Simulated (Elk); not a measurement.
An Elk run on Sc with settings drawn from a wide range, so not all are converged; totals and levels move with the basis, and no second program has checked them. Level of theory: Elk 11.2.3 with local patches, DFT, PBE, all-electron APW+lo, Dirac cores, scalar-relativistic bands. Elk's input is in atomic units.

Command: `OMP_NUM_THREADS=1 elk` The run took 16 s on 1 thread of Arm Neoverse N1, with other jobs on the host, peak memory 0.05 GiB.

```
tasks
  0
  110
  115
  21

xctype
  20

rgkmax
  5.5

gmaxvr
  10

lmaxapw
  8

lmaxo
  8

lmaxi
  2

nrmtscf
  2

nempty
  12

epspot
  1e-06

epsengy
  0.0001

maxscl
  100

swidth
  0.002

stype
  3

lradstp
  4

mixtype
  3

hmaxvr
  4

tforce
  .true.

autolinengy
  .true.

sppath
  './'

avec
  6.21113534262 0.00000000000 0.00000000000
  -3.10556767130 5.37900099300 0.00000000000
  0.00000000000 0.00000000000 9.89821094053

atoms
  1
  'Sc.in'
  2
  0.333333333300 0.666666666700 0.250000000000   0.000 0.000 0.000
  0.666666666700 0.333333333300 0.750000000000   0.000 0.000 0.000

ngridk
  9 9 5

plot1d
  9 30
  0.0000000000 0.0000000000 0.0000000000
  0.5000000000 -0.0000000000 0.0000000000
  0.3333333333 0.3333333333 0.0000000000
  0.0000000000 0.0000000000 0.0000000000
  0.0000000000 0.0000000000 0.5000000000
  0.5000000000 -0.0000000000 0.5000000000
  0.3333333333 0.3333333333 0.5000000000
  0.0000000000 0.0000000000 0.5000000000
  0.5000000000 -0.0000000000 0.5000000000
```

Muffin-tin radii in the species files: Sc 2.28 bohr.

The geometry is COD entry 9010985, unchecked; take it as a test cell. The listed cell was then made from it by scaling, straining or moving an atom.

INFO.OUT:

```
┌─────────────────────────┐
│ Elk code version 11.2.3 │
└─────────────────────────┘

All units are atomic (Hartree, Bohr, etc.)

┌─────────────────────────────────────────────────┐
│ Ground-state run starting from atomic densities │
└─────────────────────────────────────────────────┘

Lattice vectors :
   6.211135343       0.000000000       0.000000000
  -3.105567671       5.379000993       0.000000000
   0.000000000       0.000000000       9.898210941

Reciprocal lattice vectors :
   1.011600128      0.5840476062      -0.000000000
   0.000000000       1.168095212       0.000000000
   0.000000000      -0.000000000      0.6347798956

Unit cell volume      :    330.6962895
Brillouin zone volume :   0.7500846587

Muffin-tin inner radius fraction :   0.1000000000E-01

Nuclei treated as point charges

Species : 1 (Sc)
 parameters loaded from : Sc.in
 name : scandium
 nuclear charge    :   -21.00000000
 electronic charge :    21.00000000
 atomic mass :    81949.61073
 muffin-tin radius :    2.280000000
 number of radial points in muffin-tin :    997
 inner part over the whole radius :   0.9967489084E-02
 number on inner part of muffin-tin    :    713
 approximate nuclear radius :   0.6711386133E-04
 number of mesh points to nuclear radius :    354
 atomic positions (lattice), magnetic fields (Cartesian) :
  1 :   0.33333333  0.16666667  0.25000000    0.00000000  0.00000000  0.00000000
  2 :  -0.33333333 -0.16666667 -0.25000000    0.00000000  0.00000000  0.00000000

Total number of atoms per unit cell :    2
Total muffin-tin volume :    99.29403192
 ratio of muffin-tin to unit cell volume :   0.3002574721

Spin treatment :
 spin-unpolarised

Number of Bravais lattice symmetries :   24
Number of crystal symmetries         :   24
Crystal has inversion symmetry
Real symmetric eigensolver will be used

k-point grid :      9     9     5
k-point offset :    0.000000000       0.000000000       0.000000000
k-point set is reduced with full crystal symmetry group
Total number of k-points :       36

Muffin-tin radius times maximum |G+k| :    5.500000000
 using average radius
Maximum |G+k| for APW functions       :    2.412280702
Maximum (1/2)|G+k|²                   :    2.909549092
Maximum |G| for potential and density :    10.00000000
Constant for pseudocharge density :    6
 order of it for each species :   13
 order of it for pair densities of each species (exact exchange by exxq0 0: 15) :    5
Radial integration step length :    4

G-vector grid sizes :     20    20    32
Number of G-vectors :     5551

Maximum angular momentum used for
 APW functions            :    8
 outer part of muffin-tin :    8
 inner part of muffin-tin :    2

Total nuclear charge    :   -42.00000000
Total core charge       :    20.00000000
Total valence charge    :    22.00000000
Total excess charge     :    0.000000000
Total electronic charge :    42.00000000

Effective Wigner radius, rₛ :    1.234138235

Number of empty states         :     24
Total number of valence states :     36
Total number of core states    :     20

Third-order local-orbitals added for an l without core states : T
Total number of local-orbitals :     36

Exchange-correlation functional :     20     0     0
 Perdew-Burke-Ernzerhof, Phys. Rev. Lett. 77, 3865 (1996)
 gradient requirement :    1
 generalised gradient approximation (GGA)

Smearing type :    3
 Fermi-Dirac
Smearing width :   0.2000000000E-02
Effective electronic temperature (K) :    631.5500496

Mixing type :    3
 Broyden mixing, J. Phys. A: Math. Gen. 17, L317 (1984)

Kohn-Sham potential initialised from atomic data

┌──────────────────────────────┐
│ Self-consistent loop started │
└──────────────────────────────┘

┌─────────────────┐
│ Loop number : 1 │
└─────────────────┘

Energies :
 Fermi                       :     0.16738401139328
 sum of occupied eigenvalues :     -895.29460312799
 electron kinetic            :      1540.5926297570
 core electron kinetic       :      1430.2814493212
 Coulomb                     :     -2991.1886102942
 Coulomb potential           :     -2336.2690891509
 nuclear-nuclear             :     -232.03552309125
 electron-nuclear            :     -3188.2927477194
 Hartree                     :      429.13966051640
 Madelung                    :     -1823.0540657188
 xc potential                :     -99.618143734010
 exchange                    :     -76.232408268219
 correlation                 :     -1.7781957880593
 electron entropic           :    -0.14391253103856E-02
 total energy                :     -1528.6080237189

Difference between fixed linearisation and Fermi energies (dlefe) :  -0.5288877469E-01

Density of states at Fermi energy :    111.7892370
 (states/Hartree/unit cell)

Estimated indirect band gap :   0.2582897802E-03
 from k-point 29 to k-point 2
Estimated direct band gap   :   0.6174083055E-02
 at k-point 35

Charges :
 core                        :    20.00000000
 valence                     :    22.00000000
 interstitial                :    4.474257062
 muffin-tins (core leakage)
  species : 1 (Sc)
   atom 1                    :    18.76287147     ( -0.2420762826E-06)
   atom 2                    :    18.76287147     ( -0.2420762826E-06)
 total in muffin-tins        :    37.52574294
 total calculated charge     :    41.99998850
 total charge                :    42.00000000
 error                       :   0.1150002764E-04

┌─────────────────┐
│ Loop number : 2 │
└─────────────────┘

Energies :
 Fermi                       :     0.16763130600159
 sum of occupied eigenvalues :     -895.30511508034
 electron kinetic            :      1540.5640428976
 core electron kinetic       :      1430.2290514931
 Coulomb                     :     -2991.2220059518
 Coulomb potential           :     -2336.2562049888
 nuclear-nuclear             :     -232.03552309125
 electron-nuclear            :     -3188.3734286718
 Hartree                     :      429.18694581133
 Madelung                    :     -1823.0939034574
 xc potential                :     -99.612952989154
 exchange                    :     -76.235622432706
 correlation                 :     -1.7781882917651
 electron entropic           :    -0.14415399029599E-02
 total energy                :     -1528.6732153185

Difference between fixed linearisation and Fermi energies (dlefe) :  -0.5282401722E-01

Density of states at Fermi energy :    112.0266055
 (states/Hartree/unit cell)

Estimated indirect band gap :   0.3599947292E-03
 from k-point 29 to k-point 2
Estimated direct band gap   :   0.6171067795E-02
 at k-point 35

Charges :
 core                        :    20.00000000
 valence                     :    22.00000000
 interstitial                :    4.470875354
 muffin-tins (core leakage)
  species : 1 (Sc)
   atom 1                    :    18.76456232     ( -0.2420831375E-06)
   atom 2                    :    18.76456232     ( -0.2420831375E-06)
 total in muffin-tins        :    37.52912465
 total calculated charge     :    41.99998817
 total charge                :    42.00000000
 error                       :   0.1182982510E-04

RMS change in Kohn-Sham potential (target) :   0.2770530800     (  0.1000000000E-05)
Absolute change in total energy (target)   :   0.6519159964E-01 (  0.1000000000E-03)

[... loops left out ...]

┌──────────────────┐
│ Loop number : 13 │
└──────────────────┘

Energies :
 Fermi                       :     0.20453711846117
 sum of occupied eigenvalues :     -894.51975202373
 electron kinetic            :      1541.7592429487
 core electron kinetic       :      1429.8435622155
 Coulomb                     :     -2992.0048434148
 Coulomb potential           :     -2335.0620879904
 nuclear-nuclear             :     -232.03552309125
 electron-nuclear            :     -3191.1938203220
 Hartree                     :      431.22449999839
 Madelung                    :     -1824.4737994197
 xc potential                :     -101.21690698211
 exchange                    :     -76.368615910826
 correlation                 :     -1.7783638041785
 electron entropic           :    -0.15025004751323E-02
 total energy                :     -1528.3940826816

Difference between fixed linearisation and Fermi energies (dlefe) :  -0.4939599169E-01

Density of states at Fermi energy :    117.8513865
 (states/Hartree/unit cell)

Estimated indirect band gap :   0.8789403709E-03
 from k-point 20 to k-point 29
Estimated direct band gap   :   0.1693790593E-02
 at k-point 33

Charges :
 core                        :    20.00000000
 valence                     :    22.00000000
 interstitial                :    4.280078629
 muffin-tins (core leakage)
  species : 1 (Sc)
   atom 1                    :    18.85996069     ( -0.2422390253E-06)
   atom 2                    :    18.85996069     ( -0.2422390253E-06)
 total in muffin-tins        :    37.71992137
 total calculated charge     :    41.99997141
 total charge                :    42.00000000
 error                       :   0.2858896623E-04

RMS change in Kohn-Sham potential (target) :   0.4812304296E-06 (  0.1000000000E-05)
Absolute change in total energy (target)   :   0.1409769288E-04 (  0.1000000000E-03)

Convergence targets achieved

┌──────────────────┐
│ Loop number : 14 │
└──────────────────┘

Energies :
 Fermi                       :     0.20453682754922
 sum of occupied eigenvalues :     -894.51974875223
 electron kinetic            :      1541.7592374607
 core electron kinetic       :      1429.8435710550
 Coulomb                     :     -2992.0048329322
 Coulomb potential           :     -2335.0620798688
 nuclear-nuclear             :     -232.03552309125
 electron-nuclear            :     -3191.1938079424
 Hartree                     :      431.22449810143
 Madelung                    :     -1824.4737929978
 xc potential                :     -101.21690634407
 exchange                    :     -76.368615666057
 correlation                 :     -1.7783637914447
 electron entropic           :    -0.15025006204366E-02
 total energy                :     -1528.3940774296

Difference between fixed linearisation and Fermi energies (dlefe) :  -0.4939597511E-01

Density of states at Fermi energy :    117.8513967
 (states/Hartree/unit cell)

Estimated indirect band gap :   0.8789384498E-03
 from k-point 20 to k-point 29
Estimated direct band gap   :   0.1693816355E-02
 at k-point 33

Charges :
 core                        :    20.00000000
 valence                     :    22.00000000
 interstitial                :    4.280077432
 muffin-tins (core leakage)
  species : 1 (Sc)
   atom 1                    :    18.85996128     ( -0.2422393237E-06)
   atom 2                    :    18.85996128     ( -0.2422393237E-06)
 total in muffin-tins        :    37.71992257
 total calculated charge     :    41.99997141
 total charge                :    42.00000000
 error                       :   0.2858946506E-04

┌──────────────────────────────┐
│ Self-consistent loop stopped │
└──────────────────────────────┘

Wrote STATE.OUT

Warning : forces can be off the total's slope at a low rgkmax or by a GGA

Forces :
 species :    1 (Sc)
  atom :    1
   Hellmann-Feynman          :     0.00000000    0.00000000    0.00000000
   IBS                       :    -0.00000000   -0.00000000   -0.00000000
   total force               :     0.00000000   -0.00000000   -0.00000000
   total magnitude           :     0.00000000
  atom :    2
   Hellmann-Feynman          :     0.00000000   -0.00000000    0.00000000
   IBS                       :    -0.00000000    0.00000000    0.00000000
   total force               :    -0.00000000    0.00000000    0.00000000
   total magnitude           :     0.00000000
```

Elk prints its gap estimates for metals too, where they mean nothing.
